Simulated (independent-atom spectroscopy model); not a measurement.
# Data sheet for Rb₂SiAs₂ from an independent-atom model

Density 3.561 g/cm³ (from a DFT-relaxed cell); formula mass 349 g/mol; mass fractions Rb 49.0 %, Si 8.1 %, As 42.9 %.

**Photoelectron survey.** Simulated survey. Each area is atoms × Dirac-Hartree-Slater cross section × dipole angular factor (unpolarised light) × TPP-2M mean free path, with flat transmission and tabulated elemental binding energies, so there are no chemical shifts. The TPP-2M gap parameter is set to 0, which shortens the paths if the solid is an insulator. Listed are full shells bound by more than 14 eV, with kinetic energy above 150 eV and area above 1 % of the strongest (a doublet is listed only if both partners pass the cuts on binding and kinetic energy, and then whole if its stronger partner passes 1 %); Auger lines and the 2s levels of N, O and F are left out, and shallow levels are bands in real solids.

Conditions: photon energy 1486.7 eV, 54.7° between source and analyser.

```
binding energy (eV)  assignment  relative intensity
               15.3    Rb 4p3/2                11.6
               16.3    Rb 4p1/2                 6.1
               30.5       Rb 4s                 7.0
               41.7       As 3d                50.3
               99.2    Si 2p3/2                 7.3
               99.8    Si 2p1/2                 3.7
              112.0    Rb 3d5/2                66.6
              113.0    Rb 3d3/2                45.8
              141.2    As 3p3/2                70.7
              146.2    As 3p1/2                36.7
              149.7       Si 2s                12.6
              204.7       As 3s                33.9
              239.1    Rb 3p3/2               100.0
              248.7    Rb 3p1/2                51.4
              326.7       Rb 3s                42.1
```

**Core-loss edges.** Calculated core-loss signals from Born partial cross sections, each subshell integrated from its own tabulated edge; fine structure, white lines and giant resonances are missing. Listed are K, p, d and f edges from 35 to 3200 eV; where a pair is split by more than 0.35 of the window only the lower edge is given, and overlap of windows is ignored.

Conditions: 300 keV beam, collection semi-angle 10 mrad, window 50 eV.

| edge (eV) | assignment | relative intensity | cross section (b) |
| --- | --- | --- | --- |
| 42 | As M4,5 | 100.0 | 79000 |
| 99 | Si L2,3 | 30.7 | 48500 |
| 112 | Rb M4,5 | 28.4 | 22500 |
| 141 | As M2,3 | 5.7 | 4480 |
| 239 | Rb M2,3 | 3.8 | 2970 |
| 1324 | As L3 | 0.21 | 167 |
| 1804 | Rb L3 | 0.11 | 85.5 |
| 1839 | Si K | 0.021 | 32.9 |

**Electron mean free paths.** Calculated: TPP-2M for λ, Dirac partial waves of free atoms for elastic scattering, and the effective attenuation length L = λ(1 − 0.738 ω), ω being the single-scattering albedo. The TPP-2M gap parameter is set to 0, which shortens the paths if the solid is an insulator. Both formulas are extrapolated above 2 keV.

TPP-2M valence count per formula unit: 16; free-electron plasmon energy 11.6 eV.

```
energy (eV)  inelastic λ (nm)  elastic (nm)  transport (nm)  albedo  attenuation length (nm)
        100             0.593         0.457            1.71   0.257                    0.481
        200             0.864         0.672            2.13   0.289                    0.680
        300              1.12         0.831            2.75   0.289                    0.882
       1000              2.71          1.61            9.55   0.221                     2.27
       1800              4.31          2.30            20.7   0.172                     3.76
       2000              4.69          2.45            23.9   0.164                     4.12
       4440              9.04          4.10            76.6   0.106                     8.33
      10000              18.0          7.20             270   0.062                     17.1
```

**X-ray fluorescence.** Simulated primary fluorescence of a thick homogeneous sample (Sherman equation, xraylib cascade cross sections); no secondary enhancement or detector response. Only a fixed set of main lines is modelled (Kα, Kβ; from Sc Lℓ, Lη, Lα, Lβ1-4,6,15, Lγ1-3; from Gd Mα and Mβ, which are rough), and Siegbahn partners within 80 eV are merged at their weighted mean. Lines under 1 keV or 0.3 % are left out.

Conditions: 17.479 keV photons, incidence 60°, take-off 40° from the surface.

```
energy (keV)  assignment  relative intensity  depth (μm)
      10.532    As Kα1,2                77.8          19
      11.724    As Kβ1,3                12.8          22
      11.864      As Kβ2                0.48          22
      13.375    Rb Kα1,2               100.0          15
      14.958    Rb Kβ1,3                18.2          17
      15.185      Rb Kβ2                 2.1          18
```

The depth is the 1/e sampling depth of each line in this geometry.
